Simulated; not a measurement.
# CuAu (R-3m): a series of runs

Runs on CuAu. Level: LDA. Tasks: single point, equation of state.

Program: an electronic-structure code. These are calculated values, not measurements. Logs are shortened: lines on timing, memory, paths and dates and some standing lists are left out, and cuts for length are marked.

### 1 The crystal as given

It takes space group R-3m (No. 166, trigonal). The conventional cell has a = 2.886 Å, b = 2.886 Å, c = 12.769 Å, α = 90.00°, β = 90.00°, γ = 120.00°. Au (site symmetry -3m) is surrounded by 6 Cu at 2.70 Å and 6 Au at 2.89 Å. Cu (site symmetry -3m) is surrounded by 6 Au at 2.70 Å and 6 Cu at 2.89 Å.

The cell comes from a database or a generator and needn't be the stable form of this composition.

### 2 Single point, LDA, 14.43 Å³/atom (volume scaled by 0.94)

Contents of input.yaml:

```yaml
crystal:
  lattice:
    - [1.4135984423, 0.8161414412, 4.1692857537]
    - [-1.4135984423, 0.8161414412, 4.1692857537]
    - [0.0, -1.6322828824, 4.1692857537]
  atoms:
    - { symbol: Au, position: [0.0, 0.0, 0.0] }
    - { symbol: Cu, position: [0.5, 0.5, 0.5] }
hamiltonian:
  xc: lda
  pseudopotentials: { kind: paw }
kpoints:
  mp_grid: { grid: [11, 11, 11] }
scf:
  occupations: { method: fermi_dirac, width: 0.05 }
output:
  forces: true
  stress: true
  eigenvalues: true
```

Potentials or basis: built-in PAW.

The run is started by

```console
dft run input.yaml --threads 2 --pin off --max-ram 5632MiB --backend cpu --events-out ev --progress --plain --runs-dir out
```

Output:

```text
Warning: RAYON_NUM_THREADS=2 ignored (pool sized by the plan → 2); use --threads N
basis.fft_grid_basis auto: the FFT boxes are laid along the combinations [[1, 0, -1], [0, 1, -1], [0, 0, 1]] of the cell's own vectors, 2.827, 2.827 and 4.477 Å long. The dense box has 20×20×30 points. Along the cell's own vectors, as sized, it would have 30×30×30, 2.25 times as many. Of the 12 symmetry operations that the crystal satisfies within crystal.symmetry.tolerance (time reversal apart; of a slab, those that keep its plane) the dense box along the cell's own vectors carries 12, and the one as laid loses 8 of those. basis.fft_grid_basis: typed keeps the cell's own vectors: state it where this run's energies or levels are differenced outside the engine with another run's, or held beside a run that keeps those vectors.
Engine: dft, x86_64-unknown-linux-gnu
Pseudopotentials: kind: paw
Pseudopotential: Au, paw, valence charge 19, recommended cutoff 420 eV (normal), Au.paw
Pseudopotential: Cu, paw, valence charge 19, recommended cutoff 420 eV (normal), Cu.paw
Functional definition: SPW92
  exchange = slater_x
  correlation = pw_c
Crystal: 2 atoms, lattice volume = 28.861 Å³
Basis set: ecut = 420 eV, 553 PW (Γ), FFT grids on a1−a3, a2−a3, a3
Bands: 23, of which v1, the nominal top of the filled ones, is band 19 counted from 1 (18 counted from 0)
Symmetry: 12 space group operations
Space group: R-3m (ITA 166), of the structure as read, at distance tolerance 3.1e-5 Å
k-points: 146 of 1331
Non-local potential: Au, projectors of the file, l = 0: 3, l = 1: 2, l = 2: 2, l = 3: 1
Non-local potential: Cu, projectors of the file, l = 0: 3, l = 1: 2, l = 2: 3, l = 3: 1
PAW form: soft (Blöchl's): semilocal exchange-correlation on the pseudo side does not see the compensation charge
PAW frozen core: Au, regenerated for the run's functional, and the local potential with it (the file was generated under x = pbe(κ = 0.804, μ = 0.2195149727645171), c = pbe(β = 0.06672455060314922))
PAW frozen core: Cu, regenerated for the run's functional, and the local potential with it (the file was generated under x = pbe(κ = 0.804, μ = 0.2195149727645171), c = pbe(β = 0.06672455060314922))
PAW one-centre angular grid: Au, 590 points (default); XC on 64 Gauss nodes
PAW one-centre angular grid: Cu, 590 points (default); XC on 64 Gauss nodes
Initial density: superposition of atomic densities (neutral atoms: chi_scale 0, normalization atom), corrected by the library's trained network
Initial wavefunctions: pseudopotential atomic-orbital guess
Functional: x = slater, c = lda
SCF iter   1: F=—  HF=-19420.613063 eV  |F-HF|=—  |Δ(HF+E_count)|=         —  Δρ=2.09e-2  dr2=6.52e-2  ethr=1.77e-3  ⟨swp⟩=5.6  Hψ=12991  notcnv=0
preconditioner: auto → Kerker (q_TF=auto, 2.856 Å⁻¹)  [metal: Δε(μ)=0.035 eV  Ē_g=10.760 eV  σ=0.050 eV  W_gap=0.17  n_scr=14 (ndim 8)  ℏωp=32.4 eV  f_vac=0.000  D(μ)=0.99/eV (n_scr^D=2)]
SCF iter   2: F=—  HF=-19420.601317 eV  |F-HF|=—  |Δ(HF+E_count)|=   1.17e-2  Δρ=3.41e-3  dr2=1.65e-3  ethr=1.72e-4  ⟨swp⟩=2.0  Hψ=5917  notcnv=0  defer=5
SCF iter   3: F=—  HF=-19420.600564 eV  |F-HF|=—  |Δ(HF+E_count)|=   7.52e-4  Δρ=2.61e-3  dr2=1.10e-3  ethr=4.34e-6  ⟨swp⟩=2.3  Hψ=5448  notcnv=0  defer=5
SCF iter   4: F=—  HF=-19420.600190 eV  |F-HF|=—  |Δ(HF+E_count)|=   3.74e-4  Δρ=2.24e-4  dr2=2.87e-5  ethr=2.91e-6  ⟨swp⟩=2.8  Hψ=5062  notcnv=0  defer=5
SCF iter   5: F=—  HF=-19420.600213 eV  |F-HF|=—  |Δ(HF+E_count)|=   2.28e-5  Δρ=9.09e-5  dr2=4.62e-6  ethr=7.55e-8  ⟨swp⟩=2.0  Hψ=4582  notcnv=0  defer=5
SCF iter   6: F=—  HF=-19420.600212 eV  |F-HF|=—  |Δ(HF+E_count)|=   1.51e-6  Δρ=3.26e-5  dr2=6.28e-7  ethr=1.22e-8  ⟨swp⟩=2.3  Hψ=4996  notcnv=0  defer=5
SCF iter   7: F=—  HF=-19420.600211 eV  |F-HF|=—  |Δ(HF+E_count)|=   1.51e-7  Δρ=1.61e-5  dr2=1.42e-7  ethr=2.63e-10  ⟨swp⟩=5.0  Hψ=13978  notcnv=0
SCF iter   8: F=-19420.600211 eV  HF=-19420.600211 eV  |F-HF|=1.83e-9  |Δ(HF+E_count)|=   3.01e-8  Δρ=2.97e-6  dr2=1.79e-9  ethr=2.63e-10  ⟨swp⟩=4.5  Hψ=11310  notcnv=0
SCF 1 converged in 8 iterations: F = -19420.600211 eV  dr2 = 1.79e-9
SCF converged after 8 iterations
Free energy (F): -19420.600211 eV
Harris-Foulkes:  -19420.600211 eV  (|F-HF|=1.83e-9)
Internal energy: -19420.592382 eV  (E = F + TS)
E sigma→0 (E₀):  -19420.596297 eV
Entropy (-TS):   -0.007830 eV (-3.915 meV/atom)
Fermi energy:    18.894646 eV
--- Per-component energies (eV) ---
  E_band       = -562.934106
  E_kinetic    = 905.914016
  E_local      = -5890.712630  (includes V_loc(G=0)·N_el)
  E_nonlocal   = 478.755979
  E_hartree    = 2579.496755
  E_xc         = -315.878516
  E_vxc        = -390.654879  (∫ρ·V_xc dr)
  E_paw        = -11019.860202  (= ΣΔE_a)
  E_vpaw       = -825.235128  (= ΣTr[D̂ρ^β])
  E_aug_tail   = 0.001456  (compensation charges beyond the density's cutoff)
  E_ewald      = -6159.281617
  E_core_change = 0.972378  (= ΣΔE_core)
  E_smearing   = -0.007830  (= −TS)
  E_closure    = 0.000000  (closes the sum)
  Σ components = -19420.600211   (vs F -19420.600211, Δ=0.00e0)
--- Forces (eV/Å), atoms counted from 1 ---
  atom   1  Au     0.00000000     0.00000000     0.00000000
  atom   2  Cu    -0.00000000     0.00000000     0.00000000
  max |Σ_I F_I| component: 1.01e-28 eV/Å
--- Stress (GPa, compression-positive) ---
       -4.982403       0.000000       0.000000
       -0.000000      -4.982403      -0.000000
       -0.000000      -0.000000      -3.313849
  P = ⅓ Tr σ = -4.4262 GPa (-44.262 kbar)
--- Band table (eV; the first three rows and the last of 146) ---
  k-point 0: bands = ["-92.6996", "-87.1961", "-50.5449", "-50.5064", "-50.5064", "-38.5429", "-38.3973", "-38.3973", "8.7973", "11.9685", "13.7990", "13.7990", "14.8883", "14.8883", "15.9548", "16.5403", "16.5403", "17.2518", "17.2518", "18.5704", "23.7875", "33.4089", "35.1907"]
  k-point 1: bands = ["-92.6995", "-87.1953", "-50.5446", "-50.5084", "-50.5069", "-38.5409", "-38.4144", "-38.4016", "9.0666", "12.1268", "13.6906", "13.9702", "14.6732", "14.9020", "15.9894", "16.4875", "16.5714", "16.7005", "17.1999", "19.4489", "23.8965", "33.1809", "34.0547"]
  k-point 2: bands = ["-92.6990", "-87.1929", "-50.5439", "-50.5136", "-50.5083", "-38.5357", "-38.4603", "-38.4131", "9.8276", "12.5153", "13.4983", "14.1285", "14.4375", "14.9527", "15.9954", "16.1756", "16.4301", "16.6606", "17.0635", "20.7731", "24.3744", "30.1990", "33.9864"]
  k-point 145: bands = ["-92.6995", "-87.1953", "-50.5442", "-50.5084", "-50.5069", "-38.5426", "-38.4145", "-38.4017", "10.3626", "12.3698", "13.8132", "13.8876", "14.1490", "15.2261", "15.4473", "16.1398", "16.2068", "16.2151", "16.6247", "16.7762", "31.7429", "33.0884", "34.0099"]
```

Run time: 12 s. Hardware: 2 threads of AMD EPYC (Zen 3), shared host; peak memory 0.39 GiB.

Results:

```yaml
Free_energy: -19420.6002 eV
Pressure: -4.4 GPa
Band_gap_on_the_k_mesh: none (metal or under the smearing width)
```

Caveat: the PAW data sets come from PBE, with cores solved anew for the run's functional, which leaves a small shift of forces and pressure.

### 3 Single point, LDA, 14.74 Å³/atom (volume scaled by 0.96)

Edit input.yaml of step 2 so:

```diff
@@ -2,5 +2,5 @@
   lattice:
-    - [1.4135984423, 0.8161414412, 4.1692857537]
-    - [-1.4135984423, 0.8161414412, 4.1692857537]
-    - [0.0, -1.6322828824, 4.1692857537]
+    - [1.4235536889, 0.8218891055, 4.1986478884]
+    - [-1.4235536889, 0.8218891055, 4.1986478884]
+    - [0.0, -1.643778211, 4.1986478884]
   atoms:
```

Potentials or basis: built-in PAW.

The run is started by

```console
dft run input.yaml --threads 2 --pin off --max-ram 5632MiB --backend cpu --events-out ev --progress --plain --runs-dir out
```

Run time: 11 s. Hardware: 2 threads of AMD EPYC (Zen 3), shared host; peak memory 0.39 GiB.

The run converged. Its results:

```yaml
Free_energy: -19420.5770 eV
Pressure: -7.6 GPa
Band_gap_on_the_k_mesh: none (metal or under the smearing width)
```

Caveat: the PAW data sets come from PBE, with cores solved anew for the run's functional, which leaves a small shift of forces and pressure.

### 4 Single point, LDA, 15.04 Å³/atom (volume scaled by 0.98)

Edit input.yaml of step 3 so:

```diff
@@ -2,5 +2,5 @@
   lattice:
-    - [1.4235536889, 0.8218891055, 4.1986478884]
-    - [-1.4235536889, 0.8218891055, 4.1986478884]
-    - [0.0, -1.643778211, 4.1986478884]
+    - [1.4333716108, 0.8275574853, 4.2276049958]
+    - [-1.4333716108, 0.8275574853, 4.2276049958]
+    - [0.0, -1.6551149707, 4.2276049958]
   atoms:
```

The run is started by

```console
dft run input.yaml --threads 2 --pin off --max-ram 5632MiB --backend cpu --events-out ev --progress --plain --runs-dir out
```

Run time: 11 s. Hardware: 2 threads of AMD EPYC (Zen 3), shared host; peak memory 0.4 GiB.

It converged, with:

```yaml
Free_energy: -19420.5423 eV
Pressure: -10.4 GPa
Band_gap_on_the_k_mesh: none (metal or under the smearing width)
```

Caveat: the PAW data sets come from PBE, with cores solved anew for the run's functional, which leaves a small shift of forces and pressure.

### 5 Single point, LDA, 15.35 Å³/atom

Edit input.yaml of step 4 so:

```diff
@@ -2,5 +2,5 @@
   lattice:
-    - [1.4333716108, 0.8275574853, 4.2276049958]
-    - [-1.4333716108, 0.8275574853, 4.2276049958]
-    - [0.0, -1.6551149707, 4.2276049958]
+    - [1.4430568479, 0.8331492596, 4.2561707609]
+    - [-1.4430568479, 0.8331492596, 4.2561707609]
+    - [0.0, -1.6662985192, 4.2561707609]
   atoms:
@@ -19 +19,5 @@
   eigenvalues: true
+  write_density: true
+  write_potential: true
+  elf: true
+  volumetric_format: npy
```

The run is started by

```console
dft run input.yaml --threads 2 --pin off --max-ram 5632MiB --backend cpu --events-out ev --progress --plain --runs-dir out
```

It took 13 s on 2 threads of AMD EPYC (Zen 3), shared host; peak memory 0.4 GiB.

It converged, with:

```yaml
Free_energy: -19420.4978 eV
Pressure: -12.8 GPa
Band_gap_on_the_k_mesh: none (metal or under the smearing width)
```

Caveat: the PAW data sets come from PBE, with cores solved anew for the run's functional, which leaves a small shift of forces and pressure.

### 6 Single point, LDA, 15.66 Å³/atom (volume scaled by 1.02)

Contents of input.yaml:

```yaml
crystal:
  lattice:
    - [1.4526137943, 0.8386669652, 4.2843581437]
    - [-1.4526137943, 0.8386669652, 4.2843581437]
    - [0.0, -1.6773339303, 4.2843581437]
  atoms:
    - { symbol: Au, position: [0.0, 0.0, 0.0] }
    - { symbol: Cu, position: [0.5, 0.5, 0.5] }
hamiltonian:
  xc: lda
  pseudopotentials: { kind: paw }
kpoints:
  mp_grid: { grid: [11, 11, 11] }
scf:
  occupations: { method: fermi_dirac, width: 0.05 }
output:
  forces: true
  stress: true
  eigenvalues: true
```

Potentials or basis: built-in PAW.

The run is started by

```console
dft run input.yaml --threads 2 --pin off --max-ram 5632MiB --backend cpu --events-out ev --progress --plain --runs-dir out
```

It took 10 s on 2 threads of AMD EPYC (Zen 3), shared host; peak memory 0.4 GiB.

It converged, with:

```yaml
Free_energy: -19420.4447 eV
Pressure: -14.9 GPa
Band_gap_on_the_k_mesh: none (metal or under the smearing width)
```

Caveat: the PAW data sets come from PBE, with cores solved anew for the run's functional, which leaves a small shift of forces and pressure.

### 7 Single point, LDA, 15.97 Å³/atom (volume scaled by 1.04)

Edit input.yaml of step 6 so:

```diff
@@ -2,5 +2,5 @@
   lattice:
-    - [1.4526137943, 0.8386669652, 4.2843581437]
-    - [-1.4526137943, 0.8386669652, 4.2843581437]
-    - [0.0, -1.6773339303, 4.2843581437]
+    - [1.4620466157, 0.8441130071, 4.3121794307]
+    - [-1.4620466157, 0.8441130071, 4.3121794307]
+    - [0.0, -1.6882260143, 4.3121794307]
   atoms:
@@ -19 +19,5 @@
   eigenvalues: true
+  write_density: true
+  write_potential: true
+  elf: true
+  volumetric_format: npy
```

The run is started by

```console
dft run input.yaml --threads 2 --pin off --max-ram 5632MiB --backend cpu --events-out ev --progress --plain --runs-dir out
```

Wall time 14 s (2 threads of AMD EPYC (Zen 3), shared host); peak memory 0.41 GiB.

The run converged. Its results:

| Item | Value |
| --- | --- |
| Free energy | -19420.3842 eV |
| Pressure | -16.6 GPa |
| Band gap on the k mesh | none (metal or under the smearing width) |

Caveat: the PAW data sets come from PBE, with cores solved anew for the run's functional, which leaves a small shift of forces and pressure.

### 8 Single point, LDA, 16.27 Å³/atom (volume scaled by 1.06)

Contents of input.yaml:

```yaml
crystal:
  lattice:
    - [1.4713592656, 0.8494896681, 4.3396462822]
    - [-1.4713592656, 0.8494896681, 4.3396462822]
    - [0.0, -1.6989793362, 4.3396462822]
  atoms:
    - { symbol: Au, position: [0.0, 0.0, 0.0] }
    - { symbol: Cu, position: [0.5, 0.5, 0.5] }
hamiltonian:
  xc: lda
  pseudopotentials: { kind: paw }
kpoints:
  mp_grid: { grid: [11, 11, 11] }
scf:
  occupations: { method: fermi_dirac, width: 0.05 }
output:
  forces: true
  stress: true
  eigenvalues: true
```

The run is started by

```console
dft run input.yaml --threads 2 --pin off --max-ram 5632MiB --backend cpu --events-out ev --progress --plain --runs-dir out
```

Wall time 12 s (2 threads of AMD EPYC (Zen 3), shared host); peak memory 0.4 GiB.

Results (log left out):

```
Free energy            : -19420.3174 eV
Pressure               : -18.2 GPa
Band gap on the k mesh : none (metal or under the smearing width)
```

Caveat: the PAW data sets come from PBE, with cores solved anew for the run's functional, which leaves a small shift of forces and pressure.

### 9 Equation of state, LDA

Potentials or basis: built-in PAW.

This step only gathers the single runs of the series.

Results:

```
Equilibrium volume                        : 14.07 Å³/atom (rough: see the caveat)
Bulk modulus at fixed shape and positions : 186 GPa (rough)
```

Energy against volume, from the lowest point:
```
volume (Å³/atom)  energy (meV/atom)
          14.430               0.00
          14.737              11.61
          15.044              28.94
          15.351              51.21
          15.658              77.75
          15.965             107.99
          16.272             141.40
```

Caveat: the minimum lies near or beyond the end of the volumes run; the cell was scaled at fixed shape and fractional positions, which overstates the stiffness of a crystal with free parameters, most of all of layers and chains.
